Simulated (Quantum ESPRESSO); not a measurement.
MgSi under changes of volume

One of the cells (17.692 Å³/atom); the others are scaled copies at fixed shape and fractional positions:

```xyz
4
Lattice="1.5025 -5.4260 0.0000 1.5025 5.4260 0.0000 0.0000 0.0000 4.3402" Properties=species:S:1:pos:R:3 pbc="T T T"
Si    1.5025   -0.7666    3.2551
Si    1.5025    0.7666    1.0850
Mg    1.5025    3.5987    1.0850
Mg    1.5025   -3.5987    3.2551
```

The cell comes from a database or a generator and needn't be the stable form of this composition.

* Program: Quantum ESPRESSO 7.5
* Functional: PBE
* Potentials or basis: SSSP 1.3 efficiency PBE
* Cutoff: 748 eV
* Density cutoff: 5987 eV
* k mesh: 9 × 9 × 6
* Occupations: fermi-dirac, width 0.05 eV
* Spin: no spin polarisation

```csv
volume (Å³/atom),energy over the lowest point (meV/atom),pressure (GPa)
16.630,12.88,4.2
16.984,5.38,2.6
17.338,?,?
17.692,0.00,-0.1
18.046,1.43,-1.2
18.400,5.25,-2.2
18.754,11.25,-3.2
```

**Question.** What does the run at 17.338 Å³/atom give?

**Answer.** Energy over the lowest point 1.21 meV/atom; pressure 1.2 GPa.

Worked out: A Birch-Murnaghan fit of order 3 (a polynomial in V^(-2/3)) to the other rows has its minimum at 17.67 Å³/atom with B0 = V·E''(V) = 60 GPa and B' = 4.4 at fixed shape and positions, which overstates the stiffness. It gives 1.21 meV/atom at 17.338 Å³/atom, against the run's 1.21, and -dE/dV = 1.2 GPa, against 1.2.

Energies are extrapolated to zero smearing.

Timing: 7 timed runs behind this (PBE single point; inputs of 4 atoms) needed 1.7 to 2.1 min of wall time each (median 2 min), on one thread of Arm Neoverse V2. Launch command: `OMP_NUM_THREADS=1 pw.x -in pw.in > pw.out`. The hosts were shared with other jobs.
